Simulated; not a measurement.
## MoPt under changes of volume

One of the cells (15.605 Å³/atom); the others are scaled copies at fixed shape and fractional positions:

```
Pt Mo
1.0
     2.82147    0.00000    0.00000
    -1.41074    2.44347    0.00000
     0.00000    0.00000    4.52709
Pt Mo
1 1
Direct
  0.33333 0.66667 0.50000
  0.66667 0.33333 0.00000
```

The cell comes from a database or a generator and needn't be the stable form of this composition.

| Quantity | Value |
| --- | --- |
| Program | unnamed code |
| Functional | r2SCAN |
| Potentials or basis | all-electron LAPW, scalar-relativistic |
| Cutoff | 260 eV (chosen from the basis error) |
| Basis error allowed | 0.001 eV/atom |
| k mesh | 11 × 11 × 6 |
| Occupations | fermi-dirac, width 0.05 eV |
| Spin | no spin polarisation |

| volume (Å³/atom) | energy over the lowest point (meV/atom) | pressure (GPa) |
| --- | --- | --- |
| 14.669 | 19.71 | 11.8 |
| 14.981 | 3.57 | 5.0 |
| 15.293 | 0.00 | -1.1 |
| 15.605 | 7.59 | -6.5 |
| 15.917 | 25.08 | -11.3 |
| 16.230 | ? | ? |
| 16.542 | 85.46 | -19.3 |

Q: What does the run at 16.230 Å³/atom give?

A: Energy over the lowest point 51.37 meV/atom; pressure -15.5 GPa.

Worked out: A Birch-Murnaghan fit of order 3 (a polynomial in V^(-2/3)) to the other rows has its minimum at 15.23 Å³/atom with B0 = V·E''(V) = 286 GPa and B' = 4.9 at fixed shape and positions, which overstates the stiffness. It gives 51.42 meV/atom at 16.230 Å³/atom, against the run's 51.37, and -dE/dV = -15.6 GPa, against -15.5.

Energies are extrapolated to zero smearing.

Timing: 7 timed runs behind this (r2SCAN single point; inputs of 2 atoms) took 1.7 to 1.9 min of wall time each (median 1.8 min), on one thread of Intel Xeon at 2.5 GHz (Skylake/Cascade Lake). Launch command: `dft run input.yaml --threads 1 --pin off --max-ram 3072MiB --backend cpu --events-out ev --progress --plain --runs-dir out`. The hosts were shared with other jobs. The program was a development build.
